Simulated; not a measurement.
# ZrGeTe: a short molecular-dynamics run

What does ZrGeTe do over 8 steps of 1 fs under a Langevin thermostat at 300 K? The cell is a database structure of 6 atoms, taken as it stands, without a relaxation.

All numbers below are computed with an electronic-structure code (DFT PBE, plane waves, PAW, scalar-relativistic, no spin polarisation).

## Step 1: The starting structure

The cell holds 6 atoms (Ge2Te2Zr2): a = 3.842 Å, b = 3.842 Å, c = 8.628 Å, α = 90.00°, β = 90.00°, γ = 90.00°.

Coordinates:

```
Zr Te Ge
1.0
     3.84235    0.00000    0.00000
     0.00000    3.84235    0.00000
     0.00000    0.00000    8.62774
Zr Te Ge
2 2 2
Direct
  0.00000 0.50000 0.24400
  0.50000 0.00000 0.75600
  0.00000 0.50000 0.62300
  0.50000 0.00000 0.37700
  0.00000 0.00000 0.00000
  0.50000 0.50000 0.00000
```

## Step 2: Dynamics

Input file input.yaml:

```yaml
crystal:
  lattice:
    - [3.842354, 0.0, 0.0]
    - [0.0, 3.842354, 0.0]
    - [0.0, 0.0, 8.627739]
  atoms:
    - { symbol: Zr, position: [0.0, 0.5, 0.244] }
    - { symbol: Zr, position: [0.5, 0.0, 0.756] }
    - { symbol: Te, position: [0.0, 0.5, 0.623] }
    - { symbol: Te, position: [0.5, 0.0, 0.377] }
    - { symbol: Ge, position: [0.0, 0.0, 0.0] }
    - { symbol: Ge, position: [0.5, 0.5, 0.0] }
kpoints:
  mp_grid: { grid: [4, 4, 2] }
magnetization:
  spin_polarized: false
scf:
  occupation: { method: fermi_dirac, width: 0.05 }
  max_iter: 75
hamiltonian:
  pseudopotentials: { kind: paw }
  xc: pbe
basis:
  ecutwfc: 420
md:
  timestep: 1.0
  n_steps: 8
  ensemble: nvt_langevin
  temperature: 300.0
  initial_velocities: maxwell_boltzmann
  seed: 651504
```

Run with:

```
> dft run input.yaml --threads 2 --pin off --max-ram 2560MiB --backend cpu --events-out ev --progress --plain --runs-dir out
```

Output:

```text
Error: YAML parse error: error: line 18 column 3: unknown field `occupation`, expected one of max_iter, algorithm, n_extra_bands, self_checks, convergence, lower_state_search, omitted_lower_state_checks, lower_solution_reach, mixing, occupations, eigensolver, initial_density, exx
  --> <input>:18:3
   |
16 |   spin_polarized: false
17 | scf:
18 |   occupation: { method: fermi_dirac, width: 0.05 }
   |   ^ unknown field `occupation`, expected one of max_iter, algorithm, n_extra_bands, self_checks, convergence, lower_state_search, omitted_lower_state_checks, lower_solution_reach, mixing, occupations, eigensolver, initial_density, exx
19 |   max_iter: 75
20 | hamiltonian:
   |
```

Run time: 0.57 s. Hardware: 2 threads of Arm Neoverse V1, shared host; peak memory 0.021 GiB.

The program refused the input and computed nothing.

## Step 3: Reading the log

The run ended at the input check. Its message: «line 18 column 3: unknown field `occupation`, expected one of max_iter, algorithm, n_extra_bands, self_checks, convergence, ...»

The parser met a name that isn't among its keywords: a slip in spelling.

What to do: write the keyword in its listed form.

## Step 4: Results

```
quantity    value
 outcome  refused
```

The run has to be repeated with the input mended.
